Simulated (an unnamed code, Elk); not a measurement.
# Core levels against volume in AgI

```xyz
4
Lattice="4.5800 0.0000 0.0000 0.0000 4.5800 0.0000 0.0000 0.0000 6.0000" Properties=species:S:1:pos:R:3 pbc="T T T"
Ag    0.0000    0.0000    0.0000
Ag    2.2900    2.2900    0.0000
I     2.2900    0.0000    1.8000
I     0.0000    2.2900    4.2000
```

Atoms are numbered in the order listed.

The cell is COD entry 1509387, as deposited and not checked against the literature; nothing was relaxed.

The calculation used DFT, PBE, all-electron APW+lo, Dirac cores, scalar-relativistic bands (Elk 11.2.3 with local patches).

The runs use a Γ-centred 5×5×4 k mesh, Fermi–Dirac smearing of 0.0136 eV, R·Kmax = 8 on the mean sphere radius, lmax = 10, no spin polarisation; the unnamed code's LAPW agrees with Elk's plain run of this crystal within 0.15 eV in the gap (where the two part, Elk's levels and gaps are left out).

The cell is scaled evenly. Fractional coordinates are held (clamped ions).

Sphere radii are held at Ag 2.54, I 2.54 bohr; cores are solved by the Dirac equation on point nuclei.

Only quantities that a quadratic follows smoothly over the whole series are listed; rougher ones are left out.

```tsv
ln(V/Vcell)	Ag 3d5/2 below the valence top (eV)	I 4p3/2 below the valence top (eV)
-0.0619	351.667	118.791
-0.0408	351.576	118.719
-0.0202	351.492	118.651
-0.0101	351.452	118.618
0.0000	351.414	118.586
0.0198	351.340	118.523
0.0392	351.271	118.464
0.0583	351.205	118.404
```

Question: Fit the series: how does the valence top move against each core level?

Answer: Least-squares fits y = p0 + p1 x + p2 x² to the rows give Ag 3d5/2 below the valence top (eV): p1 = -3.82, p2 = 4.3; I 4p3/2 below the valence top (eV): p1 = -3.2, p2 = 1.7. Were the core levels fixed on an absolute scale, p1 would be the deformation potential of the valence top; they shift too, and differently on each atom.

Question: One run, at ln(V/Vcell) = 0.0100, is withheld. Predict its row.

Answer: The fits give 351.376, 118.554; the run gave 351.376, 118.554.

Wall times with 4 atoms in the input: unnamed code, 39 s, on one thread of Intel Xeon 6975P-C (Granite Rapids) or Intel Xeon Platinum 8488C (Sapphire Rapids), where recorded. Each time covers all that its run computed. Some hosts were shared, so the times are rough. The unnamed code was a development build.
